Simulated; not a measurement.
**A run on FeCo3 that went wrong**

The input below was meant for crystalline FeCo3, with r2SCAN, plane waves and PAW.

```yaml
crystal:
  lattice:
    - [3.53570262, 0.0, 0.0]
    - [0.0, 3.53570262, 0.0]
    - [0.0, 0.0, 3.53570262]
  atoms:
    - { symbol: Fe, position: [0.0, 0.0, 0.0], spin: 3.21 }
    - { symbol: Co, position: [0.5, 0.5, 0.0], spin: 2.09 }
    - { symbol: Co, position: [0.5, 0.0, 0.5], spin: 2.09 }
    - { symbol: Co, position: [0.0, 0.5, 0.5], spin: 2.09 }
basis:
  ecutwfc: 500
kpoints:
  mp_grid: { grid: [12, 12, 12] }
hamiltonian:
  xc: r2scan
  hubbard: { sites: [{ species: Ti, l: d, u_eff: 4.0 }] }
scf:
  occupations: { method: gaussian, width: 0.1 }
output:
  forces: true
  stress: true
  eigenvalues: true
  populations: true
magnetization:
  spin_polarized: true
```

Command:

```bash
dft run input.yaml --threads 1 --pin off --max-ram 2560MiB --backend cpu --events-out ev --progress --plain --runs-dir out
```

Output, shortened:

```text
Error: inconsistent input (hamiltonian.hubbard.sites[].species, crystal.atoms): hamiltonian.hubbard: Ti is not a species of this cell
```

**Question.** Name the fault and the cure.

**Answer.** The fault is a Hubbard U on a species that isn't in the cell. The entry names no atom of the cell. The cure is the entry removed.

Mended input, as a difference (which also takes the starting moments of the reference run):

```diff
 crystal:
   atoms:
-    - { symbol: Fe, position: [0.0, 0.0, 0.0], spin: 3.21 }
+    - { symbol: Fe, position: [0.0, 0.0, 0.0], spin: 3.22 }
 hamiltonian:
-  hubbard: { sites: [{ species: Ti, l: d, u_eff: 4.0 }] }
```

The mended run converges, with a pressure of 0.24 GPa, site moments (μB) Fe +2.92, Co +1.90 (×3).

The mended run took 2 min on 1 thread of Arm Neoverse V1, on a shared host, peak memory 0.7 GiB.